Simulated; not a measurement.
Runs of the program on MoSe2. Symmetry: P6_3/mmc, No. 194, hexagonal system. Conventional cell: a = 3.288 Å, b = 3.288 Å, c = 12.900 Å, α = 90.00°, β = 90.00°, γ = 120.00°. Mo (site symmetry -6m2) is surrounded by 6 Se at 2.49 Å. Se (site symmetry 3m) is surrounded by 3 Mo at 2.49 Å.

```csv
task,level,potentials or basis,U,cell,k mesh,cutoff (eV),hubbard projectors,double counting,points for each segment of the path,mesh quality,gap on the mesh (eV),pressure (GPa),relaxed volume (Å³/atom),largest force (eV/Å)
relaxation of cell and atoms,PBE+U,built-in PAW,Mo d U = 6 eV,relaxed,9 × 9 × 2,420,ortho-atomic (the default),fll (the default),-,not flagged,0.82,0.0,24.01,-
band structure,rPW86-PBE,built-in PAW,-,as given,9 × 9 × 2,420,-,-,14,not flagged,0.88,(a),-,(c)
single point,PBE,built-in PAW,-,as given,13 × 13 × 3,420,-,-,-,not flagged,(b),8.0,-,1.10
single point,PBE,built-in PAW,-,as given,7 × 7 × 2,420,-,-,-,not flagged,1.03,8.0,-,1.10
band structure,LDA,JTH PAW LDA,-,as given,9 × 9 × 2,1800,-,-,14,not flagged,0.87,0.8,-,0.61
single point,HF,built-in PAW,-,as given,5 × 5 × 2,420,-,-,-,coarse,6.16,8.0,-,0.26
relaxation of cell and atoms,revPBE+D4,built-in PAW,-,relaxed,9 × 9 × 2,420,-,-,-,not flagged,0.80,0.0,19.34,-
```

Alike in all rows: no spin polarisation; smearing fermi-dirac 0.05 eV.

Q: Estimate the missing entries.

A: (a) 14.4; (b) 0.89; (c) 1.64.

Caveats: some runs use coarse meshes; odd divisions of the mesh miss points on the zone boundary, where band edges often lie, so the gap on the mesh can be too wide (some runs); the cell's inner coordinates are idealised or old, which leaves forces on the atoms (some runs); the PAW data sets come from PBE, with cores solved anew for the run's functional, which leaves a small shift of forces and pressure (some runs); the plane-wave basis is chosen anew once the cell has moved, so the energies of steps on either side of that aren't comparable (some runs); this functional lacks dispersion, which binds the layers, so the pressure and a relaxed spacing across them are unreliable (some runs); the volume moved by over 15 % (some runs); this functional lacks dispersion, which binds the layers, so the pressure and a relaxed spacing across them are unreliable, and here the layers came unbound (some runs).

A k mesh can miss the band edges, and the runs leave out spin-orbit coupling on Mo, Se.

The runs don't all hold the same shells in valence.

Wall time of the runs with 6 atoms in the input: PBE single point (2 runs), 11 to 17 s each; revPBE+D4 cell relaxation, 26 s; rPW86-PBE band structure, 37 s; PBE+U cell relaxation, 78 s; LDA band structure, 2.8 min; HF single point, 5 min. They ran on 2 threads of Arm Neoverse V2 or Intel Xeon at 2.5 GHz (Skylake/Cascade Lake). Launch command of the longest: `dft run input.yaml --threads 2 --pin off --max-ram 5632MiB --backend cpu --events-out ev --progress --plain --runs-dir out`. The times give a sense of scale, and aren't a controlled comparison. The hosts were shared with other jobs. The program was a development build.
